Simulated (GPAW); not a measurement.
TiC:

```xyz
2
Lattice="0.0000 2.1657 2.1657 2.1657 0.0000 2.1657 2.1657 2.1657 0.0000" Properties=species:S:1:pos:R:3 pbc="T T T"
Ti    0.0000    0.0000    0.0000
C     2.1657    2.1657    2.1657
```

The cell is a database's computed one.

```yaml
Program: GPAW 26.7.0
Task: relaxation of cell and atoms
Functional: PBE
Dispersion: D3(BJ)
Potentials_or_basis: GPAW PAW data sets (gpaw-data 1.2.1)
Cutoff: 800 eV
Basis: pw
k_mesh: 11 × 11 × 11
Occupations: fermi-dirac, width 0.05 eV
Spin: no spin polarisation
```

At the start: pressure -6.3 GPa; volume 10.16 Å³/atom.

How do energy, volume and symmetry change on relaxing?

Over 3 steps the energy falls by 4.2 meV/atom and the volume is 9.90 Å³/atom (-2.5 %); space group Fm-3m (No. 225, to 0.05 Å).

Step by step:
```
step  energy change (eV)  largest force (eV/Å)  pressure (GPa)  volume (Å³)
   1              0.0000                0.0000           -6.34        20.32
   2             -0.0052                0.0000           -4.23        20.14
   3             -0.0084                0.0000            0.11        19.81
```

Final structure:
```yaml
crystal:
  lattice:
    - [0.00000, 2.14747, 2.14747]
    - [2.14747, 0.00000, 2.14747]
    - [2.14747, 2.14747, 0.00000]
  atoms:
    - { symbol: Ti, position: [0.00000, 0.00000, 0.00000] }
    - { symbol: C, position: [0.50000, 0.50000, 0.50000] }
```

Caveat: the real-space grid changes only in steps as the cell moves; pairwise dispersion overbinds metals, which lowers pressure and volume.

The PBE+D3(BJ) cell relaxation behind this (2 atoms in its input) needed 45 s (wall time) on one thread of Arm Neoverse V2. The host was shared, so the time is rough.
